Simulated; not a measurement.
## All-electron card of Cu₂S

```
Cu S
1.0
     0.00000    2.77648    2.77648
     2.77648    0.00000    2.77648
     2.77648    2.77648    0.00000
Cu S
2 1
Cartesian
  4.1647 4.1647 4.1647
  1.3882 1.3882 1.3882
  0.0000 0.0000 0.0000
```

Atom numbers follow the list: Cu1, Cu2, S3.

Structure from Materials Project entry mp-12087 (possibly hypothetical), not relaxed further.

Levels of theory: DFT, PBE, all-electron LAPW, scalar-relativistic; DFT, PBE, PAW with the program's default frozen-core files, scalar-relativistic.

For LAPW: a Γ-centred 11×11×11 k mesh, Fermi–Dirac smearing of 0.05 eV, basis error target 1 meV/atom, no spin polarisation. PAW takes a cutoff of 420 eV at this cell. The runs share mesh, smearing and spin set-up. Values come from LAPW unless marked.

```yaml
Density_of_states_at_the_Fermi_level_0.2_eV_bin: 0.02 states/eV per cell
Bader_charges_from_the_PAW_run: Cu1 +0.43, S3 -0.87 e
Volume_per_atom: 14.27 Å³
```

Task: Löwdin charges (with 0.34 e of the cell spilling out of the atomic basis, so their sizes and signs hang on that basis): what does the calculation give?

Result: Cu1 0.55, S3 -0.76 e.

Task: Give the computed value. Pressure at this cell.

Result: 1.37 GPa.

Task: Give the computed value. Band gap.

Result: None at this level of theory (metallic, semimetallic, or a small gap that the functional closes).

Of two timed runs behind this (inputs of 3 atoms), the shorter took 26 s of wall time and the longer 31 s, on one thread of Arm Neoverse V2. Launch command: `dft run input.yaml --threads 1 --pin off --max-ram 4096MiB --backend cpu --events-out ev --progress --plain --runs-dir out`. The hosts were shared, so the times are rough. The program was a development build.
